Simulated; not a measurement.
Here is a calculation.

input.yaml

```yaml
crystal:
  lattice:
    - [2.7258966415, 0.0, 0.0]
    - [0.0, 2.7258966415, 0.0]
    - [0.0, 0.0, 3.643]
  atoms:
    - { symbol: Ir, position: [0.0, 0.0, 0.0], spin: 0.43 }
    - { symbol: Mn, position: [0.5, 0.5, 0.5], spin: 1.9 }
hamiltonian:
  xc: pbe
  pseudopotentials: { kind: paw }
magnetization:
  spin_polarized: true
kpoints:
  mp_grid: { grid: [10, 10, 7] }
scf:
  occupations: { method: fermi_dirac, width: 0.05 }
output:
  forces: true
  stress: true
  eigenvalues: true
```

Potentials or basis: built-in PAW.

Launch:

```console
$ dft run input.yaml --threads 2 --pin off --max-ram 5632MiB --backend cpu --events-out ev --progress --plain --runs-dir out
```

Question: Estimate the absolute moment.

Answer: 1.98 μB per cell.

Question: Estimate the pressure.

Answer: -10.3 GPa.

Question: Predict the band gap on the k mesh.

Answer: None (metal or under the smearing width).

Question: Predict the site moments.

Answer: Ir -0.13; Mn +1.73 μB.

Stress tensor (GPa, compression positive):
```
-12.73   0.00   0.00
  0.00 -12.73   0.00
  0.00   0.00  -5.36
```

Caveat: the starting moments weren't kept. Spin-orbit coupling is left out, which matters for the levels of Ir.

Time and hardware: a run of the PBE single point behind this (2 atoms in its input) took 4.1 s of wall time on 2 threads of Arm Neoverse V2, with a peak memory of 0.37 GiB. The host was shared with other jobs. The program was a development build.
